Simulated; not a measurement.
Cr:

```
CELL_PARAMETERS angstrom
2.71400 0.00000 0.00000
-1.35700 2.35039 0.00000
0.00000 0.00000 4.41000
ATOMIC_POSITIONS crystal
Cr 0.66667 0.33333 0.75000
Cr 0.33333 0.66667 0.25000
```

This isn't the form of Cr at room conditions, which is bcc.

```yaml
Program: an electronic-structure code
Task: relaxation of cell and atoms
Functional: PBE0
Potentials_or_basis: built-in PAW
Cutoff: "420 eV (not typed: the program's choice for these potentials)"
k_mesh: 6 × 6 × 3
Occupations: fermi-dirac, width 0.05 eV
Spin: collinear spin, ferromagnetic start
Starting_moments: "[3.0, 3.0] μB"
```

At the start: volume 14.07 Å³/atom.

Q: Where does the relaxation end?

A: It ends after 8 steps and the volume is 11.88 Å³/atom (-15.6 %); space group P6_3/mmc (No. 194, to 0.05 Å); moment 2.87 μB per cell.

The path:
| step | energy change (eV) | largest force (eV/Å) | volume (Å³) |
| --- | --- | --- | --- |
| 1 | 0.0000 | 0.0000 | 28.13 |
| 2 | -0.3980 | 0.0000 | 24.25 |
| 3 | -0.4020 | 0.0000 | 23.40 |
| 4 | -0.4076 | 0.0000 | 23.75 |
| 5 | -0.4077 | 0.0000 | 23.74 |
| 6 | -0.4034 | 0.0000 | 23.74 |
| 7 | -0.4034 | 0.0000 | 23.76 |
| 8 | -0.4034 | 0.0000 | 23.76 |

Final structure:
```xyz
2
Lattice="2.5598 0.0000 0.0000 -1.2799 2.2169 0.0000 0.0000 0.0000 4.1863" Properties=species:S:1:pos:R:3 pbc="T T T"
Cr    1.2799    0.7390    3.1397
Cr    0.0000    1.4779    1.0466
```

Caveat: the k mesh is coarse (spacing up to 0.47 Å⁻¹), so the values aren't converged, least of all with exact exchange; the magnetic or orbital state may not be the lowest; the volume moved by over 15 %; the plane-wave basis is chosen anew once the cell has moved, so the energies of steps on either side of that aren't comparable; the volume moved by -16 % from the deposited cell, more than functionals usually miss; the PAW data sets come from PBE, with cores solved anew for the run's functional, which leaves a small shift of forces and pressure.

Cost: the PBE0 cell relaxation behind this (2 atoms in its input) took 95 s on one NVIDIA H100 GPU, with 2 threads of AMD EPYC 7R13 (Zen 3). The host was shared, so the time is rough. The program was a development build.
